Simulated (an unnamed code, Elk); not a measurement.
**Band table of Na**

```
Na
1.0
    -2.18102    2.11750    2.11750
     2.11750   -2.18102    2.11750
     2.11750    2.11750   -2.18102
Na
1
Direct
  0.00000 0.00000 0.00000
```

Structure: COD 9011002, as refined from experiment and not relaxed. The listed cell was then made from it by scaling, straining or moving an atom.

The calculation used DFT, PBE, all-electron APW+lo, Dirac cores, scalar-relativistic bands (Elk 11.2.3 with local patches).

Sampling and basis: a Γ-centred 11×11×11 k mesh, Fermi–Dirac smearing of 0.0544 eV, R·Kmax = 8 on the mean sphere radius, lmax = 10, no spin polarisation; local orbitals for empty d or f shells were added to the species files; the unnamed code's LAPW agrees with Elk's plain run of this crystal in finding no gap (where the two part, Elk's levels and gaps are left out).

Path points, in fractions of the reciprocal vectors: Γ (0.000, 0.000, 0.000), L (0.000, 0.000, 0.500), T (-0.500, 0.500, 0.500), P0 (-0.757, 0.243, 0.243), P2 (0.243, 0.243, 0.243), F (-0.500, 0.000, 0.500). Levels in eV from the Fermi level; bands 5 to 10, counted from the lowest band of the run. The gap is zero.

```
# k(1/Å) point b5 b6 b7 b8 b9 b10
0.000 Γ -3.26 11.38 11.42 11.42 12.66 12.75
0.213 - -3.08 9.94 10.50 10.82 11.60 11.66
0.426 - -2.55 7.38 9.43 9.96 10.46 11.21
0.639 - -1.68 5.01 8.64 9.32 9.64 10.62
0.853 - -0.47 2.91 8.16 8.94 9.16 10.16
1.066 L 0.83 1.30 8.00 8.82 8.99 10.00
1.273 - 0.98 1.46 7.05 7.96 10.08 11.20
1.479 - 1.43 1.94 6.06 6.82 10.59 11.60
1.686 - 2.18 2.71 5.35 5.95 8.28 9.79
1.893 - 3.23 3.67 4.93 5.32 6.29 8.18
2.099 T 4.46 4.46 4.72 4.82 4.82 7.45
2.294 - 3.54 3.54 4.31 6.02 6.02 8.09
2.489 - 2.73 2.73 3.63 7.66 7.66 9.48
2.683 - 2.18 2.18 3.08 9.58 9.58 11.14
2.878 - 1.90 1.90 2.78 9.76 11.78 11.78
3.073 - 1.89 1.89 2.75 7.37 14.22 14.22
3.268 - 2.15 2.15 2.93 5.29 16.59 16.59
3.462 P0 2.64 2.68 2.68 4.21 16.84 16.84
3.675 - 1.40 2.74 3.30 5.20 16.27 16.28
3.889 - 0.27 3.13 3.79 7.17 13.88 14.31
4.102 - -0.57 3.84 4.54 9.50 11.35 12.14
4.315 - -1.09 4.88 5.56 9.12 10.16 11.99
4.528 - -1.26 6.25 6.58 7.22 8.71 13.43
4.741 - -1.09 5.65 6.22 7.95 9.16 11.96
4.954 - -0.57 4.42 5.12 9.45 9.99 10.95
5.168 - 0.27 3.51 4.20 7.15 12.33 13.03
5.381 - 1.40 2.93 3.51 5.20 14.92 15.32
5.594 P2 2.64 2.68 2.68 4.21 16.84 16.84
5.778 - 1.30 3.42 3.42 4.74 15.92 15.92
5.961 - -0.04 4.41 4.41 5.71 14.72 14.72
6.145 - -1.18 5.64 5.64 6.91 13.62 13.62
6.329 - -2.08 7.11 7.11 8.24 12.75 12.75
6.513 - -2.73 8.82 8.82 9.62 12.13 12.13
6.696 - -3.13 10.68 10.68 10.83 11.84 11.84
6.880 Γ -3.26 11.38 11.42 11.42 12.66 12.75
7.087 - -3.09 9.29 10.54 10.72 11.82 12.28
7.294 - -2.59 6.80 9.49 9.84 10.90 11.63
7.500 - -1.77 4.55 8.71 9.18 10.23 10.99
7.707 - -0.64 2.55 8.24 8.78 9.82 10.56
7.914 F 0.61 1.02 8.08 8.64 9.69 10.40
```

Wall-clock times: unnamed code, 2.3 s, on one thread of Arm Neoverse V2 or Intel Xeon 6975P-C (Granite Rapids). The times give a sense of scale. The hosts were shared, so the times are rough. The unnamed code was a development build.
